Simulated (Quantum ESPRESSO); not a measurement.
The system is AlAs.

```
As Al
1.0
     0.00000    2.83040    2.83040
     2.83040    0.00000    2.83040
     2.83040    2.83040    0.00000
As Al
1 1
Direct
  0.75000 0.75000 0.75000
  0.00000 0.00000 0.00000
```

A run of Quantum ESPRESSO 7.5 on this cell left the log below. Logs are shortened: lines on timing, memory, paths and dates and some standing lists are left out, and cuts for length are marked.

```text
This program is part of the open-source Quantum ESPRESSO suite
     for quantum simulation of materials; please cite
[... 6 lines left out ...]
     using ibrav=0 with symmetry is DISCOURAGED, use correct ibrav instead

     K-points division:     npool     =       2
     Subspace diagonalization in iterative solution of the eigenvalue problem:
     a serial algorithm will be used

     G-vector sticks info
     --------------------
     sticks:   dense  smooth     PW     G-vecs:    dense   smooth      PW
     Sum        1177    1177    349                26813    26813    4279

     Using Slab Decomposition

     bravais-lattice index     =            0
     lattice parameter (alat)  =       7.5642  a.u.
     unit-cell volume          =     306.0343 (a.u.)^3
     number of atoms/cell      =            2
     number of atomic types    =            2
     number of electrons       =        16.00
     number of Kohn-Sham states=           14
     kinetic-energy cutoff     =      75.0000  Ry
     charge density cutoff     =     300.0000  Ry
     scf convergence threshold =      4.0E-10
     mixing beta               =       0.5000
     number of iterations used =            8  plain     mixing
     Exchange-correlation= PBE
                           (   1   4   3   4   0   0   0)

     celldm(1)=   7.564177  celldm(2)=   0.000000  celldm(3)=   0.000000
     celldm(4)=   0.000000  celldm(5)=   0.000000  celldm(6)=   0.000000

     crystal axes: (cart. coord. in units of alat)
               a(1) = (   0.000000   0.707107   0.707107 )
               a(2) = (   0.707107   0.000000   0.707107 )
               a(3) = (   0.707107   0.707107   0.000000 )

     reciprocal axes: (cart. coord. in units 2 pi/alat)
               b(1) = ( -0.707107  0.707107  0.707107 )
               b(2) = (  0.707107 -0.707107  0.707107 )
               b(3) = (  0.707107  0.707107 -0.707107 )

     PseudoPot. # 1 for As read from file:
     As_ONCV_PBE-1.2.upf
     Pseudo is Norm-conserving, Zval =  5.0
[... 47 lines left out ...]
        k(   15) = (  -0.1178511  -0.3535534   0.5892557), wk =   0.2222222
        k(   16) = (  -0.7071068   0.2357023   0.0000000), wk =   0.1111111

     Dense  grid:    26813 G-vectors     FFT dimensions: (  45,  45,  45)

     Initial potential from superposition of free atoms

     starting charge      15.8865, renormalised to      16.0000
     Starting wfcs are random

     Self-consistent Calculation

     iteration #  1     ecut=    75.00 Ry     beta= 0.50
     Davidson diagonalization with overlap
     ethr =  1.00E-02,  avg # of iterations =  7.9

     Threshold (ethr) on eigenvalues was too large:
     Diagonalizing with lowered threshold

     Davidson diagonalization with overlap
     ethr =  5.45E-04,  avg # of iterations =  1.4

     total energy              =    -151.15099253 Ry
     estimated scf accuracy    <       0.08353225 Ry
[... 43 lines left out ...]
     iteration #  8     ecut=    75.00 Ry     beta= 0.50
     Davidson diagonalization with overlap
     ethr =  1.48E-11,  avg # of iterations =  2.0

     End of self-consistent calculation

          k = 0.0000 0.0000 0.0000 (  3383 PWs)   bands (ev):

   -96.9344 -58.4241 -58.4241 -58.4241  -5.8878   5.9730   5.9730   5.9730
     8.0070  10.2483  10.2483  10.2483  14.8537  15.0498

          k = 0.1179 0.1179-0.1179 (  3353 PWs)   bands (ev):
[... 31 lines left out ...]
   -96.9344 -58.4243 -58.4242 -58.4241  -4.5275   1.0550   3.6492   5.0879
     9.2471  10.8382  11.4147  13.4265  14.4475  16.0502

          k = 0.0000-0.2357 0.2357 (  3377 PWs)   bands (ev):

   -96.9344 -58.4242 -58.4241 -58.4241  -5.2057   2.6611   4.2859   5.6300
     9.6326  10.7280  10.9519  11.8754  13.2694  15.5635

          k = 0.4714 0.0000-0.0000 (  3347 PWs)   bands (ev):
[... 11 lines left out ...]
   -96.9344 -58.4243 -58.4242 -58.4241  -4.0524   0.9121   2.4455   4.4320
     8.5607  12.3110  13.2811  13.5885  13.9120  14.9292

          k =-0.7071 0.0000 0.0000 (  3338 PWs)   bands (ev):

   -96.9344 -58.4243 -58.4242 -58.4242  -3.9148   0.5367   3.7934   3.7934
     7.3979   8.2618  16.3033  16.3033  17.7093  18.6665

          k =-0.2357-0.4714 0.7071 (  3360 PWs)   bands (ev):
[... 6 lines left out ...]
   -96.9344 -58.4243 -58.4242 -58.4241  -4.0520   0.8433   2.7955   3.9399
     9.9069  10.5525  12.6810  13.3966  14.3404  17.4990

          k =-0.7071 0.2357 0.0000 (  3350 PWs)   bands (ev):

   -96.9344 -58.4243 -58.4242 -58.4242  -3.8908   0.7731   3.0330   3.2765
     9.1397  10.0853  13.0982  13.8089  16.5801  18.3641

     the Fermi energy is     6.6861 ev

!    total energy              =    -151.16299735 Ry
     estimated scf accuracy    <          3.9E-11 Ry
     smearing contrib. (-TS)   =      -0.00000000 Ry
     internal energy E=F+TS    =    -151.16299735 Ry

     The total energy is F=E-TS. E is the sum of the following terms:
     one-electron contribution =    -108.26132990 Ry
     hartree contribution      =      46.75940275 Ry
     xc contribution           =     -18.83960556 Ry
     ewald contribution        =     -70.82146464 Ry

     convergence has been achieved in   8 iterations

     Forces acting on atoms (cartesian axes, Ry/au):

     atom    1 type  1   force =     0.00000000   -0.00000000    0.00000000
     atom    2 type  2   force =    -0.00000000    0.00000000   -0.00000000

     Total force =     0.000000     Total SCF correction =     0.000000

     Computing stress (Cartesian axis) and pressure

          total   stress  (Ry/bohr**3)                   (kbar)     P=       26.37
   0.00017925   0.00000000  -0.00000000           26.37        0.00       -0.00
   0.00000000   0.00017925  -0.00000000            0.00       26.37       -0.00
  -0.00000000  -0.00000000   0.00017925           -0.00       -0.00       26.37

=------------------------------------------------------------------------------=
   JOB DONE.
=------------------------------------------------------------------------------=
```

Q: Write the input and the command behind it.

A: Single point with PBE, no spin polarisation. The files as run (others can give the same):

pw.in
```
&CONTROL
  calculation = 'scf'
  prefix = 'pwscf'
  outdir = './tmp'
  pseudo_dir = './pseudo'
  tprnfor = .true.
  tstress = .true.
  disk_io = 'nowf'
/
&SYSTEM
  ibrav = 0
  nat = 2
  ntyp = 2
  ecutwfc = 75
  nbnd = 14
  occupations = 'smearing'
  smearing = 'fd'
  degauss = 0.00367493
/
&ELECTRONS
  conv_thr = 4d-10
  electron_maxstep = 120
  mixing_beta = 0.5
/
ATOMIC_SPECIES
As    74.9216 As_ONCV_PBE-1.2.upf
Al    26.9815 Al_ONCV_PBE-1.2.upf
CELL_PARAMETERS angstrom
   0.0000000000    2.8304000000    2.8304000000
   2.8304000000    0.0000000000    2.8304000000
   2.8304000000    2.8304000000    0.0000000000
ATOMIC_POSITIONS crystal
As     0.7500000000    0.7500000000    0.7500000000
Al     0.0000000000    0.0000000000    0.0000000000
K_POINTS automatic
6 6 6 0 0 0
```

Potentials or basis: SG15 PBE 1.2.
The run is started by
```console
$ OMP_NUM_THREADS=1 mpirun -n 2 pw.x -nk 2 -in pw.in > pw.out
```

The PBE single point behind this (2 atoms in its input) needed 15 s of wall time on 2 MPI ranks of Arm Neoverse N1. The host was shared with other jobs.
